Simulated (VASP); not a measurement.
This VASP 6.6.1 run on RbCl needs a look.

INCAR

```
SYSTEM = RbCl
AEXX = 0.2
AGGAC = 0.81
AGGAX = 0.72
ALDAC = 0.19
ALGO = Normal
EDIFF = 1E-6
ENCUT = 100
GGA = B3
GGA_COMPAT = .False.
ISIF = 2
ISMEAR = 0
IVDW = 2
LASPH = .True.
LCHARG = .False.
LHFCALC = .True.
LNONCOLLINEAR = .True.
LORBIT = 11
LREAL = .False.
LSORBIT = .True.
LWAVE = .False.
MAGMOM = 0 0 0 0 0 0
NELM = 50
PREC = Accurate
PRECFOCK = Fast
SIGMA = 0.05
```

The input KPOINTS:

```
k-points
0
Gamma
  4 4 4
  0 0 0
```

File POSCAR:

```
RbCl
1.0
    3.9359705100      0.0000000000      0.0000000000
    0.0000000000      3.9359705100      0.0000000000
    0.0000000000      0.0000000000      3.9359705100
Rb Cl
1 1
Direct
    0.0000000000      0.0000000000      0.0000000000
    0.5000000000      0.5000000000      0.5000000000
```

Potentials or basis: VASP PAW PBE potentials, release 64 (Rb_sv, Cl).

Command:

```bash
$ cat potpaw_PBE.64/Rb_sv/POTCAR potpaw_PBE.64/Cl/POTCAR > POTCAR
$ mpirun -np 1 vasp_ncl > vasp.out
```

OUTCAR:

```text
SYSTEM = RbCl
   AEXX = 0.2
   EDIFF = 1E-6
   ENCUT = 100
   GGA = B3
   ISIF = 2
   ISMEAR = 0
   IVDW = 2
   LASPH = .True.
   LHFCALC = .True.
   LNONCOLLINEAR = .True.
   LORBIT = 11
   LREAL = .False.
   LSORBIT = .True.
   NELM = 50
   PREC = Accurate
   PRECFOCK = Fast
  IVDW =   2

 ion  position               nearest neighbor table
   1  0.000  0.000  0.000-   2 3.41   2 3.41   2 3.41   2 3.41   2 3.41   2 3.41   2 3.41   2 3.41

   2  0.500  0.500  0.500-   1 3.41   1 3.41   1 3.41   1 3.41   1 3.41   1 3.41   1 3.41   1 3.41

  LATTYP: Found a simple cubic cell.
 ALAT       =     3.9359705100
[... 282 lines left out ...]
     0.0000000     0.0000000     0.0000000     0.0000000     0.0000000     0.0000000     0.0000000
     0.0000000     0.0000000     0.0000000     0.0000000     0.0000000     0.0000000     0.0000000
     0.0000000     0.0000000     0.0000000     0.0000000     0.0000000     0.0000000     0.0000000
     0.0000000     0.0000000     0.0000000     0.0000000     0.0000000     0.0000000     0.0000000
     0.0000000     0.0000000     0.0000000     0.0000000     0.0000000     0.0000000     0.0000000
     0.0000000     0.0000000     0.0000000     0.0000000     0.0000000     0.0000000     0.0000000
     0.0000000     0.0000000     0.0000000     0.0000000     0.0000000     0.0000000     0.0000000

 total charge

# of ion       s       p       d       tot
------------------------------------------
    1        1.957   4.784   0.009   6.750
    2        1.762   3.989   0.000   5.751
--------------------------------------------------
tot          3.718   8.774   0.009  12.501

 magnetization (x)

# of ion       s       p       d       tot
------------------------------------------
    1        0.000   0.000   0.000   0.000
    2        0.000   0.000   0.000   0.000
--------------------------------------------------
tot          0.000   0.000   0.000   0.000

 magnetization (y)

# of ion       s       p       d       tot
------------------------------------------
    1        0.000  -0.000  -0.000  -0.000
    2        0.000   0.000   0.000   0.000
--------------------------------------------------
tot          0.000  -0.000  -0.000  -0.000

 magnetization (z)

# of ion       s       p       d       tot
------------------------------------------
    1       -0.000   0.000   0.000  -0.000
    2       -0.000   0.000   0.000  -0.000
--------------------------------------------------
tot         -0.000   0.000   0.000  -0.000
```

On the terminal:

```text
[... 44 lines left out ...]
 soft         electrons  3.350645982891365E-009
 total        electrons  3.350645982891365E-009
 translations:           2           2           2
```

**Question.** Diagnose the run.

**Answer.** Self-consistency was reached. The input holds a flaw that was put in on purpose: cutoff far too low (ENCUT = 100). The program doesn't stop on it, so the numbers can't be trusted though the run ends normally.

The VASP run behind this (2 atoms in its input) took 2.8 min (wall time) on one MPI rank of Intel Xeon Platinum 8488C (Sapphire Rapids). The host was shared, so the time is rough.
